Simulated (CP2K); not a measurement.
MnAu under changes of volume

One of the cells (16.503 Å³/atom); the others are scaled copies at fixed shape and fractional positions:

```
Au Mn
1.0
     3.20776    0.00000    0.00000
     0.00000    3.20776    0.00000
     0.00000    0.00000    3.20776
Au Mn
1 1
Direct
  0.00000 0.00000 0.00000
  0.50000 0.50000 0.50000
```

The cell comes from a database or a generator and needn't be the stable form of this composition.

```yaml
Program: CP2K 2026.2
Functional: LDA
Potentials_or_basis: GTH_POTENTIALS Au GTH-PADE-q11, Mn GTH-PADE-q15; TZVP-MOLOPT-SR-GTH basis
Density_cutoff: 6803 eV
k_mesh: 8 × 8 × 8
Occupations: fermi-dirac, width 0.01 eV
Spin: collinear spin, ferromagnetic start
Starting_moments: "[0.0, 4.0] μB"
```

| volume (Å³/atom) | energy over the lowest point (meV/atom) | pressure (GPa) | moment (μB per cell) |
| --- | --- | --- | --- |
| 15.513 | 0.00 | -2.3 | 3.94 |
| 15.843 | 7.70 | -4.7 | 4.01 |
| 16.173 | ? | ? | ? |
| 16.503 | 35.14 | -8.9 | 4.14 |
| 16.834 | 55.34 | -10.7 | 4.18 |
| 17.164 | 79.12 | -12.2 | 4.26 |
| 17.494 | 105.92 | -13.8 | 4.27 |

Problem. What does the run at 16.173 Å³/atom give?

Solution. Energy over the lowest point 19.15 meV/atom; pressure -6.6 GPa; moment 4.12 μB per cell.

Worked out: A Birch-Murnaghan fit of order 3 (a polynomial in V^(-2/3)) to the other rows has its minimum at 15.15 Å³/atom, just outside them, with B0 = V·E''(V) = 109 GPa (rough, since the energies scatter). It gives 19.37 meV/atom at 16.173 Å³/atom, against the run's 19.15, and -dE/dV = -6.8 GPa, against -6.6. A parabola through the other rows of the moment, of slope 0.193 μB per Å³/atom there, gives 4.08 μB, against the run's 4.12.

Energies are extrapolated to zero smearing.

Caveats: with these potentials and basis sets, volumes of gold and of layered tellurides can stand 1.5 % and more from those of plane-wave programs; the basis of atomic orbitals isn't converged, which shifts pressures, moduli and gaps.

Time and hardware: 7 timed runs behind this (LDA single point; inputs of 2 atoms) took 2.1 to 4.2 min of wall time each (median 3.1 min), on one thread of AMD EPYC 7571. Launch command: `OMP_NUM_THREADS=1 cp2k.psmp -i mnau_eos.inp -o mnau_eos.out`. The hosts were shared with other jobs, which can slow a run.
